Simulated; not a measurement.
# CaCl2: properties at the relaxed cell

The task here is to estimate one member of a computed series from the others.

The COD entry's cell or inner coordinates are ideal or old and differ from later refinements, so a difference from it is no clean test against experiment.

Computed with an electronic-structure code (DFT r2SCAN, scalar-relativistic, plane waves, PAW, unless a step's input says otherwise).

## The system as given

The structure is orthorhombic, space group Pnnm (No. 58). The conventional cell has a = 6.251 Å, b = 6.490 Å, c = 4.153 Å, α = 90.00°, β = 90.00°, γ = 90.00°. Around Ca (site symmetry 2/m) lie 6 Cl at 2.74 to 2.75 Å. Around Cl (site symmetry m) lie 3 Ca at 2.74 to 2.75 Å.

Coordinates:

```xyz
6
Lattice="6.2510 0.0000 0.0000 0.0000 6.4899 0.0000 0.0000 0.0000 4.1528" Properties=species:S:1:pos:R:3 pbc="T T T"
Ca    0.0000    0.0000    0.0000
Ca    3.1255    3.2450    2.0764
Cl    1.7013    2.1580    0.0000
Cl    4.5498    4.3320    0.0000
Cl    4.8268    1.0870    2.0764
Cl    1.4243    5.4029    2.0764
```

This cell was relaxed beforehand with the same method: volume 28.08 Å³/atom, gap on the mesh 6.02 eV.

Set-up of the first run:

The input, input.yaml:

```yaml
crystal:
  lattice:
    - [6.187870117, 0.0, 0.0]
    - [0.0, 6.4243728414, 0.0]
    - [0.0, 0.0, 4.1108295301]
  atoms:
    - { symbol: Ca, position: [0.0, 0.0, 0.0] }
    - { symbol: Ca, position: [0.5, 0.5, 0.5] }
    - { symbol: Cl, position: [0.2721558731, 0.3325118478, 0.0] }
    - { symbol: Cl, position: [0.7278441269, 0.6674881522, 0.0] }
    - { symbol: Cl, position: [0.7721558731, 0.1674881522, 0.5] }
    - { symbol: Cl, position: [0.2278441269, 0.8325118478, 0.5] }
basis:
  ecutwfc: 500
kpoints:
  mp_grid: { grid: [4, 4, 6] }
hamiltonian:
  xc: r2scan
scf:
  occupations: { method: gaussian, width: 0.02 }
output:
  forces: true
  stress: true
  eigenvalues: true
relax:
  adjacent_minimum: "off"
  f_tol: 0.01
  max_steps: 30
  cell: { stress_tol: 0.1, fix: [volume] }
```

Launch:

```console
$ dft run input.yaml --threads 1 --pin off --max-ram 2560MiB --backend cpu --events-out ev --progress --plain --runs-dir out
```

Steps of the session up to this table: The cell scaled to 0.97 of its volume; Point at V/V0 = 1.03; The cell scaled to 0.94 of its volume; Volume × 1.06; Point at V/V0 = 0.91; The cell scaled to 1.10 of its volume; The cell scaled to 0.88 of its volume.

One of the session's tables, all rows but one given; the rest of the session is left out.

It belongs to the step «Equation of state». 

```
volume (Å³/atom)  energy above the lowest point (meV/atom)  pressure (GPa)  gap on the mesh (eV)
          24.709                                      42.5            4.74                  5.89
          25.552                                         ?               ?                     ?
          26.394                                       9.0            1.82                  6.01
          27.236                                       2.1            0.83                  6.07
          28.079                                       0.0            0.00                  6.02
          28.921                                       1.7           -0.62                  5.93
          29.764                                       6.9           -1.41                  5.91
          30.887                                      20.2           -2.36                  5.89
```

**Question.** Estimate the row for volume (Å³/atom) = 25.552.

Worked estimate for «energy above the lowest point (meV/atom)». A straight line through the neighbours (24.709, 42.5) and (26.394, 9.0) gives 42.5 + (9.0 − 42.5) × (25.552 − 24.709) / (26.394 − 24.709) = 25.7; a parabola fitted to 3 rows on both sides gives 22.5.

**Answer.** energy above the lowest point (meV/atom): 22.0; pressure (GPa): 3.15; gap on the mesh (eV): 5.96. In «energy above the lowest point (meV/atom)» the line misses by +3.7 and the parabola by +0.5.

Caveats from the session: The gap on the mesh goes from 5.89 eV at the smallest volume to 5.89 eV at the largest, through a peak of 6.07 eV between.

Wall times with 6 atoms in the input, where recorded: r2SCAN fixed-volume relaxation (7 runs), 98 s to 2.7 min each; r2SCAN cell relaxation, 2.6 min. They ran on one thread of Arm Neoverse V1. The times give a sense of scale, and aren't a controlled comparison. The hosts were shared, so the times are rough. The program was a development build.
